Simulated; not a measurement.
Runs of the program on MoS2. Symmetry: P-3m1, No. 164, trigonal system. The conventional cell has a = 3.227 Å, b = 3.227 Å, c = 6.312 Å, α = 90.00°, β = 90.00°, γ = 120.00°. Around Mo (site symmetry -3m) lie 6 S at 2.42 Å. S (site symmetry 3m) has 3 Mo at 2.42 Å as nearest neighbours. Measurements of this composition are mostly on another form, of space group No. 194.

```tsv
task	level	U	cell	cutoff (eV)	points for each segment of the path	hubbard projectors	double counting	gap on the mesh (eV)	pressure (GPa)	relaxed volume (Å³/atom)	largest force (eV/Å)
band structure	LDA+U	Mo d U = 5 eV	as given	420	14	ortho-atomic (the default)	fll (the default)	none	(b)	-	0.20
relaxation of cell and atoms	r2SCAN+U	Mo d U = 5 eV	relaxed	500	-	ortho-atomic (the default)	fll (the default)	-	0.0	18.65	-
band structure	RPBE	-	as given	420	14	-	-	none	3.6	-	0.36
relaxation of cell and atoms	exchange-only PBE	-	relaxed	420	-	-	-	-	0.0	(a)	-
```

Alike in all rows: potentials or basis built-in PAW; no spin polarisation; k mesh 9 × 9 × 4; smearing fermi-dirac 0.05 eV.

Question: Estimate the missing entries.

Answer: (a) 27.27; (b) -6.1.

Caveats: the PAW data sets come from PBE, with cores solved anew for the run's functional, which leaves a small shift of forces and pressure; the plane-wave basis is chosen anew once the cell has moved, so the energies of steps on either side of that aren't comparable (some runs); U without spin polarisation on a metal has little footing (some runs); this functional lacks dispersion, which binds the layers, so the pressure and a relaxed spacing across them are unreliable (some runs); the volume moved by over 15 % (some runs).

A k mesh can miss the band edges, and the runs leave out spin-orbit coupling on Mo.

A gap of «none» marks a metal or a gap under the smearing width.

Runs at the PBE level aren't shown here.

Cost: 4 timed runs behind this (inputs of 3 atoms) took 1 to 6.7 s of wall time each, on 2 threads of AMD EPYC 9B45 (Zen 5). Of these: RPBE band structure, 1 s; LDA+U band structure, 1.8 s; r2SCAN+U cell relaxation, 6.7 s. Launch command: `dft run input.yaml --threads 2 --pin off --max-ram 5120MiB --backend cpu --events-out ev --progress --plain --runs-dir out`. The times give a sense of scale, and aren't a controlled comparison. The hosts were shared, and the program was a development build.
